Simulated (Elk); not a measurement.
**Si: equation of state with LDA**

The system is Si.

```xyz
1
Lattice="2.6205 0.0000 0.0000 -1.3103 2.2695 0.0000 0.0000 0.0000 2.4664" Properties=species:S:1:pos:R:3 pbc="T T T"
Si    0.0000    0.0000    0.0000
```

This isn't the form of Si at room conditions, which is diamond.

| Property | Result |
| --- | --- |
| Program | Elk 11.2.3 (patched build) |
| Task | equation of state |
| Functional | LDA |
| Potentials or basis | APW+lo converged |
| rgkmax | 10 |
| k mesh | 12 × 12 × 11 |
| Occupations | fermi-dirac, width 0.05 eV |
| Spin | no spin polarisation |
| Local orbitals added to the species files | ["Si d"] |
| Muffin-tin radii | Si 2.18 bohr |
| gmaxvr | 20 |
| lmaxapw | 10 |
| lmaxo | 10 |
| nrmtscf | 1.5 |
| nxlo | 2 |
| lorbcnd | yes |
| nempty | 8 |
| epspot | 1e-06 |
| epsengy | 1e-05 |
| maxscl | 120 |
| tforce | yes |

| Item | Value |
| --- | --- |
| Equilibrium volume | 14.54 Å³/atom |
| Bulk modulus at fixed shape and positions | 117 GPa |
| Pressure derivative of the bulk modulus | 4.6 |

Energy against volume, from the lowest point:
```csv
volume (Å³/atom),energy (meV/atom)
13.788,15.58
14.081,5.38
14.375,0.37
14.668,0.00
14.961,3.78
15.255,11.26
15.548,22.03
```

All runs of the series together: 3.9 min on 4 threads of Intel(R) Xeon(R) Processor @ 2.50GHz (Skylake/Cascade Lake), on a shared host.

Caveat: the cell was scaled at fixed shape and fractional positions, which overstates the stiffness of a crystal with free parameters, most of all of layers and chains.
